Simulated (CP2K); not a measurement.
# AlP (F-43m) in CP2K: equation of state, part 2 of 2

CP2K 2026.2. The steps go on from the part before.

### Step 7. Single point, PBE, 19.03 Å³/atom (volume scaled by 0.94)

Contents of alp_eos.inp:

```
&GLOBAL
  PROJECT alp_eos
  RUN_TYPE ENERGY_FORCE
  PRINT_LEVEL LOW
&END GLOBAL
&FORCE_EVAL
  METHOD QS
  STRESS_TENSOR ANALYTICAL
  &DFT
    BASIS_SET_FILE_NAME BASIS_MOLOPT_UZH
    POTENTIAL_FILE_NAME POTENTIAL_UZH
    WFN_RESTART_FILE_NAME previous-RESTART.kp
    &MGRID
      CUTOFF 450
      REL_CUTOFF 60
      NGRIDS 4
    &END MGRID
    &QS
      METHOD GPW
      EPS_DEFAULT 1.0E-10
    &END QS
    &KPOINTS
      SCHEME MONKHORST-PACK 8 8 8
      GAMMA_CENTERED T
      SYMMETRY T
      SYMMETRY_BACKEND SPGLIB
    &END KPOINTS
    &SCF
      SCF_GUESS RESTART
      EPS_SCF 1.0E-6
      MAX_SCF 100
      ADDED_MOS 10
      CHOLESKY OFF
      EPS_EIGVAL 1.0E-7
      &DIAGONALIZATION ON
        ALGORITHM STANDARD
      &END DIAGONALIZATION
      &MIXING ON
        METHOD BROYDEN_MIXING
        ALPHA 0.4
        BETA 1.5
        NBUFFER 8
      &END MIXING
      &SMEAR ON
        METHOD FERMI_DIRAC
        ELECTRONIC_TEMPERATURE [K] 580.226
      &END SMEAR
    &END SCF
    &XC
      &XC_FUNCTIONAL PBE
      &END XC_FUNCTIONAL
    &END XC
    &PRINT
      &KPOINTS ON
      &END KPOINTS
      &MULLIKEN ON
        &EACH
          QS_SCF 0
          GEO_OPT 0
          CELL_OPT 0
          MD 0
        &END EACH
        ADD_LAST NUMERIC
      &END MULLIKEN
      &MO ON
        ENERGIES T
        OCCUPATION_NUMBERS T
        &EACH
          QS_SCF 0
          GEO_OPT 0
          CELL_OPT 0
          MD 0
        &END EACH
        ADD_LAST NUMERIC
      &END MO
    &END PRINT
  &END DFT
  &SUBSYS
    &CELL
      ABC 3.7757549642 3.7757549642 3.7757549643
      ALPHA_BETA_GAMMA 60.0000000007 60.0000000008 60.0000000003
      PERIODIC XYZ
    &END CELL
    &COORD
      SCALED
      P   0.7500000000 0.7500000000 0.7500000000
      Al  0.0000000000 0.0000000000 0.0000000000
    &END COORD
    &KIND P
      BASIS_SET TZVP-MOLOPT-PBE-GTH-q5
      POTENTIAL GTH-PBE-q5
    &END KIND
    &KIND Al
      BASIS_SET TZVP-MOLOPT-PBE-GTH-q3
      POTENTIAL GTH-PBE-q3
    &END KIND
    &PRINT
      &ATOMIC_COORDINATES ON
      &END ATOMIC_COORDINATES
      &CELL ON
      &END CELL
      &SYMMETRY ON
      &END SYMMETRY
    &END PRINT
  &END SUBSYS
  &PRINT
    &FORCES ON
    &END FORCES
    &STRESS_TENSOR ON
    &END STRESS_TENSOR
  &END PRINT
&END FORCE_EVAL
```

Potentials or basis: POTENTIAL_UZH P GTH-PBE-q5, Al GTH-PBE-q3; TZVP-MOLOPT-PBE-GTH basis.

Run with:

```console
$ OMP_NUM_THREADS=1 cp2k.psmp -i alp_eos.inp -o alp_eos.out
```

alp_eos.out:

```text

 CP2K| version string:                                       CP2K version 2026.2
 CP2K| Input file name                                               alp_eos.inp

 GLOBAL| Force Environment number                                              1
 GLOBAL| Basis set file name                                    BASIS_MOLOPT_UZH
 GLOBAL| Potential file name                                       POTENTIAL_UZH
 GLOBAL| MM Potential file name                                     MM_POTENTIAL
 GLOBAL| Coordinate file name                                      __STD_INPUT__
 GLOBAL| Method name                                                        CP2K
 GLOBAL| Project name                                                    alp_eos
 GLOBAL| Run type                                                   ENERGY_FORCE
 GLOBAL| FFT library                                                       FFTW3
[... 8 lines left out ...]
 GLOBAL| CPU model name                                                  UNKNOWN

 CELL| Volume [angstrom^3]:                                            38.062421
 CELL| Vector a [angstrom]:       3.776     0.000     0.000   |a| =     3.775755
 CELL| Vector b [angstrom]:       1.888     3.270     0.000   |b| =     3.775755
 CELL| Vector c [angstrom]:       1.888     1.090     3.083   |c| =     3.775755
 CELL| Angle (b,c), alpha [degree]:                                    60.000000
 CELL| Angle (a,c), beta  [degree]:                                    60.000000
 CELL| Angle (a,b), gamma [degree]:                                    60.000000
 CELL| Numerically orthorhombic:                                              NO
 CELL| Periodicity                                                           XYZ

 CELL_REF| Volume [angstrom^3]:                                        38.062421
 CELL_REF| Vector a [angstrom     3.776     0.000     0.000   |a| =     3.775755
 CELL_REF| Vector b [angstrom     1.888     3.270     0.000   |b| =     3.775755
 CELL_REF| Vector c [angstrom     1.888     1.090     3.083   |c| =     3.775755
 CELL_REF| Angle (b,c), alpha [degree]:                                60.000000
 CELL_REF| Angle (a,c), beta  [degree]:                                60.000000
 CELL_REF| Angle (a,b), gamma [degree]:                                60.000000
 CELL_REF| Numerically orthorhombic:                                          NO
 CELL_REF| Periodicity                                                       XYZ

[... 9 lines left out ...]

  Total number of            - Atomic kinds:                                   2
                             - Atoms:                                          2
[... 138 lines left out ...]
 MO|      3               0.146003               3.972934               2.000000
 MO|      4               0.146003               3.972936               2.000000
 MO|      5               0.292000               7.945734               0.000000
 MO|      6               0.366146               9.963346               0.000000
 MO|      7               0.366147               9.963357               0.000000
 MO|      8               0.514932              14.012009               0.000000
 MO|      9               0.598684              16.291011               0.000000
 MO|     10               0.598684              16.291011               0.000000
 MO|     11               0.697458              18.978791               0.000000
 MO|     12               0.808563              22.002109               0.000000
 MO|     13               0.808563              22.002112               0.000000
[... 259 lines left out ...]
 MO|      4               0.121351               3.302132               2.000000
 MO|      5               0.324978               8.843095               0.000000
 MO|      6               0.363700               9.896778               0.000000
 MO|      7               0.418112              11.377404               0.000000
 MO|      8               0.453197              12.332105               0.000000
 MO|      9               0.575988              15.673419               0.000000
 MO|     10               0.644763              17.544893               0.000000
 MO|     11               0.735799              20.022120               0.000000
 MO|     12               0.789514              21.483762               0.000000
 MO|     13               0.864422              23.522129               0.000000
 MO|     14               0.902014              24.545039               0.000000
 MO| Sum:                                                               8.000000
 MO| E(Fermi):            0.200223 a.u.          5.448357 eV
 MO| Band gap:            0.203627 a.u.          5.540964 eV

 [... the levels of further k-points ...]

 !-----------------------------------------------------------------------------!
                     Mulliken Population Analysis

 #  Atom  Element  Kind  Atomic population                           Net charge
       1     P        1          5.565378                             -0.565378
       2     Al       2          2.434622                              0.565378
 # Total charge                              8.000000                  0.000000

 !-----------------------------------------------------------------------------!

 ENERGY| Total FORCE_EVAL ( QS ) energy [hartree]             -8.704347641690886

 FORCES| Atomic forces [hartree/bohr]
 FORCES|   Atom     x               y               z               |f|
 FORCES|      1  6.67692261E-11  9.01130195E-08  1.49098353E-07   1.74214464E-07
 FORCES|      2 -4.18200671E-10 -9.03158835E-08 -1.49241835E-07   1.74442710E-07
 FORCES| Sum    -3.51431445E-10 -2.02864013E-10 -1.43482582E-10
 FORCES| Total atomic force                                       4.30401115E-10

 STRESS| Analytical stress tensor [bar]
 STRESS|                        x                   y                   z
 STRESS|      x        9.24305856823E+04   1.08624620058E-02  -6.71685505988E-03
 STRESS|      y        1.08624620058E-02   9.24313756869E+04  -8.36226828327E-01
 STRESS|      z       -6.71685505988E-03  -8.36226828327E-01   9.24307865787E+04
 STRESS| 1/3 Trace                                             9.24309159826E+04
 STRESS| Determinant                                           7.89681148617E+14

 STRESS| Eigenvectors and eigenvalues of the analytical stress tensor [bar]
 STRESS|                        1                   2                   3
 STRESS| Eigenvalues   9.24301945437E+04   9.24305855664E+04   9.24319678379E+04
 STRESS|      x          -0.002031950187      0.999955438947      0.009219072582
 STRESS|      y           0.577837027994     -0.006350085282      0.816127468901
 STRESS|      z           0.816149643299      0.006985451865     -0.577798375911
```

What came out:

* Free energy: -236.8573 eV
* Pressure: 9.2 GPa
* Band gap on the k mesh: 1.51 eV, indirect (least direct gap 3.75 eV)
* Mulliken charges: P -0.57; Al +0.57 e

Caveat: Mulliken charges move with the basis; the basis of atomic orbitals isn't converged, which shifts pressures, moduli and gaps.

### Step 8. Single point, PBE, 21.46 Å³/atom (volume scaled by 1.06)

Edit alp_eos.inp of step 7 so:

```diff
@@ -79,4 +79,4 @@
     &CELL
-      ABC 3.7757549642 3.7757549642 3.7757549643
-      ALPHA_BETA_GAMMA 60.0000000007 60.0000000008 60.0000000003
+      ABC 3.9300354931 3.9300354932 3.9300354932
+      ALPHA_BETA_GAMMA 59.9999999994 59.9999999999 60.0000000001
       PERIODIC XYZ
```

Run with:

```console
$ OMP_NUM_THREADS=1 cp2k.psmp -i alp_eos.inp -o alp_eos.out
```

Results (log left out):

- Free energy: -236.9499 eV
- Pressure: -2.0 GPa
- Band gap on the k mesh: 1.75 eV, indirect (least direct gap 2.85 eV)
- Mulliken charges: P -0.57; Al +0.57 e

Caveat: Mulliken charges move with the basis; the basis of atomic orbitals isn't converged, which shifts pressures, moduli and gaps.

### Step 9. Equation of state, PBE

Potentials or basis: POTENTIAL_UZH P GTH-PBE-q5, Al GTH-PBE-q3; TZVP-MOLOPT-PBE-GTH basis.

No new run: the results of the series are fitted here.

What came out:

```
Equilibrium volume                      : 20.90 Å³/atom
Bulk modulus                            : 82 GPa
Pressure derivative of the bulk modulus : 4.0
```

Energy against volume, from the lowest point:
```tsv
volume (Å³/atom)	energy (meV/atom)
19.031	49.61
19.436	29.29
19.841	14.69
20.246	5.26
20.651	0.50
21.056	0.00
21.461	3.34
```

Caveat: the basis of atomic orbitals isn't converged, which shifts pressures, moduli and gaps. PBE usually gives volumes a little too large and moduli too small.
